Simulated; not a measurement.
Calculated gradients around a point defect for CaBr2 with Ba replacing Ca

Defect: Ba replacing Ca, neutral cell, 24 atoms; a supercell of CaBr2 (space group Pnnm) built from a computed structure from the Materials Project (it need not be an observed phase), with all atoms left at the host's positions.

Space group C2/m (No. 12); a = 19.1807, b = 8.7315, c = 13.3099 Å, β = 133.94°.

| site | Wyckoff | site symmetry | x | y | z |
| --- | --- | --- | --- | --- | --- |
| Ba | 2a | 2/m | 0.0000 | 0.0000 | 0.0000 |
| Ca2 | 2b | 2/m | 0.0000 | 0.5000 | 0.0000 |
| Ca3 | 2d | 2/m | 0.5000 | 0.0000 | 0.5000 |
| Ca4 | 2c | 2/m | 0.0000 | 0.0000 | 0.5000 |
| Ca5 | 4e | -1 | 0.2500 | 0.7500 | 0.0000 |
| Ca7 | 4f | -1 | 0.7500 | 0.7500 | 0.5000 |
| Br9 | 4i | m | 0.1637 | 0.0000 | 0.0260 |
| Br10 | 4i | m | 0.1637 | 0.5000 | 0.0260 |
| Br11 | 4i | m | 0.6637 | 0.0000 | 0.5260 |
| Br12 | 4i | m | 0.1637 | 0.0000 | 0.5260 |
| Br17 | 8j | 1 | 0.0863 | 0.7500 | 0.6985 |
| Br19 | 8j | 1 | 0.5863 | 0.7500 | 0.1985 |

One atom of each set is listed; the run and its k-mesh use a cell of 24 atoms with edges of 10.54, 10.54, 10.54 Å.

Computed with an electronic-structure code: DFT, PBE, plane waves and PAW, scalar-relativistic, 420 eV cutoff, Γ-centred 3×3×3 k-points, Fermi–Dirac smearing 0.01 eV.

C_Q = eQV_zz/h, which is 24.18 MHz for Q = 1 b and V_zz = 10²¹ V/m²; η = (V_xx − V_yy)/V_zz.

Moments used: Q(137Ba) = 236.0 mb; Q(79Br) = 308.7 mb; Q(43Ca) = -40.80 mb.

The last gradient column comes from a run on the pure host: its own cell of 6 atoms at the same lattice, PBE, 5×5×8 k-points, atoms as given. Small differences can come from the two k-meshes.

Question: List the sites by distance from the defect with their parameters.

Answer: The run is not spin-polarised.

```json
{"site": "Ba", "atoms alike": "1", "distance (Å)": "0.00", "V_zz (10²¹ V/m²)": "-3.24", "η": "0.37", "C_Q (MHz)": "-18.5", "V_zz (η) in the pure host": "Ca -0.61 (0.24)"}
{"site": "Br19", "atoms alike": "4", "distance (Å)": "2.90", "V_zz (10²¹ V/m²)": "11.11", "η": "0.48", "C_Q (MHz)": "83.0", "V_zz (η) in the pure host": "-12.16 (0.51)"}
{"site": "Br9", "atoms alike": "2", "distance (Å)": "2.91", "V_zz (10²¹ V/m²)": "-8.84", "η": "0.38", "C_Q (MHz)": "-66.0", "V_zz (η) in the pure host": "-12.16 (0.51)"}
{"site": "Ca2", "atoms alike": "1", "distance (Å)": "4.37", "V_zz (10²¹ V/m²)": "-0.51", "η": "0.20", "C_Q (MHz)": "0.508", "V_zz (η) in the pure host": "-0.61 (0.24)"}
{"site": "Br11", "atoms alike": "2", "distance (Å)": "4.99", "V_zz (10²¹ V/m²)": "-12.19", "η": "0.51", "C_Q (MHz)": "-91.0", "V_zz (η) in the pure host": "-12.16 (0.51)"}
{"site": "Br10", "atoms alike": "2", "distance (Å)": "5.25", "V_zz (10²¹ V/m²)": "-12.13", "η": "0.46", "C_Q (MHz)": "-90.5", "V_zz (η) in the pure host": "-12.16 (0.51)"}
{"site": "Ca5", "atoms alike": "2", "distance (Å)": "5.27", "V_zz (10²¹ V/m²)": "-0.72", "η": "0.26", "C_Q (MHz)": "0.714", "V_zz (η) in the pure host": "-0.61 (0.24)"}
{"site": "Ca7", "atoms alike": "2", "distance (Å)": "5.27", "V_zz (10²¹ V/m²)": "-0.61", "η": "0.36", "C_Q (MHz)": "0.602", "V_zz (η) in the pure host": "-0.61 (0.24)"}
{"site": "Br12", "atoms alike": "2", "distance (Å)": "5.33", "V_zz (10²¹ V/m²)": "-12.05", "η": "0.51", "C_Q (MHz)": "-90.0", "V_zz (η) in the pure host": "-12.16 (0.51)"}
{"site": "Br17", "atoms alike": "4", "distance (Å)": "5.73", "V_zz (10²¹ V/m²)": "-12.09", "η": "0.51", "C_Q (MHz)": "-90.3", "V_zz (η) in the pure host": "-12.16 (0.51)"}
{"site": "Ca3", "atoms alike": "1", "distance (Å)": "6.91", "V_zz (10²¹ V/m²)": "-0.61", "η": "0.26", "C_Q (MHz)": "0.598", "V_zz (η) in the pure host": "-0.61 (0.24)"}
```

The nearest sites are listed, then the nearest (where missing) and the farthest of each element: 11 of 12 sites, with |V_zz| up to 0.61 on the others.

Against the pure host, among the host's own atoms, the gradient tensor moves most on Br19 at 2.90 Å, by 7.74 along its most changed direction (V_zz from -12.16 to 11.11, now along another axis); on Ca3, the farthest listed (6.91 Å), it moves by 0.01. On Br19 the largest value lies along another axis than in the host, so the two V_zz can't be compared directly.

The impurity has 6 Br at 2.90–2.91 Å.

The defect repeats with the cell of 24 atoms, so it feels its images. Ca2, Br10, Ca5, Ca7, Br17 and Ca3 lie about as near to a second image as to the first, so V_zz and η there (zeros too) aren't those beside a lone defect. Without spin–orbit coupling (the program notes it for Ba) the gradients can shift by some per cent, and by up to a factor of two, as the program warns. The neighbours have not yet relaxed around the defect (largest force 1.4 eV/Å), and relaxing can change the values around it severalfold.

Of two timed runs behind this (inputs of 6 to 24 atoms), the shorter took 45 s of wall time and the longer 74 s, on one thread of Arm Neoverse N1 or Intel Xeon Platinum 8488C (Sapphire Rapids). Launch command: `dft run input.yaml --threads 1 --pin off --max-ram 3072MiB --backend cpu --events-out ev --progress --plain --runs-dir out`. The machines were shared with other jobs. The program was a development build.
